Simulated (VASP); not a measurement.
Input of a VASP 6.6.1 run:

POSCAR

```
BAs
1.0
    0.1101138900      2.4164211600      2.5149654300
    2.2863706500      0.0913426500      2.5337366700
    2.2675759600      2.4163977200      0.1101373300
B As
1 1
Direct
    0.0160052000      0.9842812400      0.9812107100
    0.7339948000      0.7657187600      0.7687892900
```

INCAR.step1

```
PREC = Accurate ; ENCUT = 520
EDIFF = 1E-6 ; ISMEAR = 0
SIGMA = 0.02 ; LREAL = F
LASPH = T ; NELM = 80
ALGO = Normal ; ISIF = 2
LWAVE = T ; LCHARG = T
GGA = PE
```

Contents of INCAR.step2:

```
PREC = Accurate ; ENCUT = 520
EDIFF = 1E-6 ; ISMEAR = 0
SIGMA = 0.02 ; LREAL = F
LASPH = T ; NELM = 80
ALGO = Normal ; ISIF = 2
LWAVE = F ; LCHARG = F
GGA = PE ; ISTART = 1
ICHARG = 11 ; ISYM = -1
NUM_WANN = 4 ; LSCDM = T
```

File KPOINTS:

```
Automatic mesh
0
Gamma
  5 5 5
```

File KPOINTS_OPT:

```
path XGY,LGZ,NGM,RG
12
line-mode
reciprocal
-0.5000000000 -0.5000000000 -0.5000000000  X
 0.0000000000  0.0000000000  0.0000000000  G

 0.0000000000  0.0000000000  0.0000000000  G
 0.0000000000  0.5000000000  0.0000000000  Y

-0.5000000000  0.0000000000 -0.5000000000  L
 0.0000000000  0.0000000000  0.0000000000  G

 0.0000000000  0.0000000000  0.0000000000  G
 0.5000000000  0.0000000000  0.0000000000  Z

 0.0000000000 -0.5000000000 -0.5000000000  N
 0.0000000000  0.0000000000  0.0000000000  G

 0.0000000000  0.0000000000  0.0000000000  G
 0.5000000000  0.5000000000  0.0000000000  M

 0.0000000000  0.0000000000 -0.5000000000  R
 0.0000000000  0.0000000000  0.0000000000  G
```

The input KPOINTS_WAN:

```
path XGY,LGZ,NGM,RG
12
line-mode
reciprocal
-0.5000000000 -0.5000000000 -0.5000000000  X
 0.0000000000  0.0000000000  0.0000000000  G

 0.0000000000  0.0000000000  0.0000000000  G
 0.0000000000  0.5000000000  0.0000000000  Y

-0.5000000000  0.0000000000 -0.5000000000  L
 0.0000000000  0.0000000000  0.0000000000  G

 0.0000000000  0.0000000000  0.0000000000  G
 0.5000000000  0.0000000000  0.0000000000  Z

 0.0000000000 -0.5000000000 -0.5000000000  N
 0.0000000000  0.0000000000  0.0000000000  G

 0.0000000000  0.0000000000  0.0000000000  G
 0.5000000000  0.5000000000  0.0000000000  M

 0.0000000000  0.0000000000 -0.5000000000  R
 0.0000000000  0.0000000000  0.0000000000  G
```

Potentials or basis: VASP PAW PBE potentials, release 64 (B, As).

The run is started by

```bash
$ cat potpaw_PBE.64/B/POTCAR potpaw_PBE.64/As/POTCAR > POTCAR
$ cp INCAR.step1 INCAR
$ mpirun -np 1 vasp_std > vasp.out
$ cp INCAR.step2 INCAR
$ mpirun -np 1 vasp_std > vasp.out
```

(1) Predict the band gap along the path.

## Answers

(1) none (metal or under the smearing width).

Caveat: the k mesh is coarse (spacing up to 0.47 Å⁻¹), so the values aren't converged.

The VASP run behind this (2 atoms in its input) needed 28 s (wall time) on one MPI rank of Intel Xeon Platinum 8488C (Sapphire Rapids). The host was shared with other jobs.
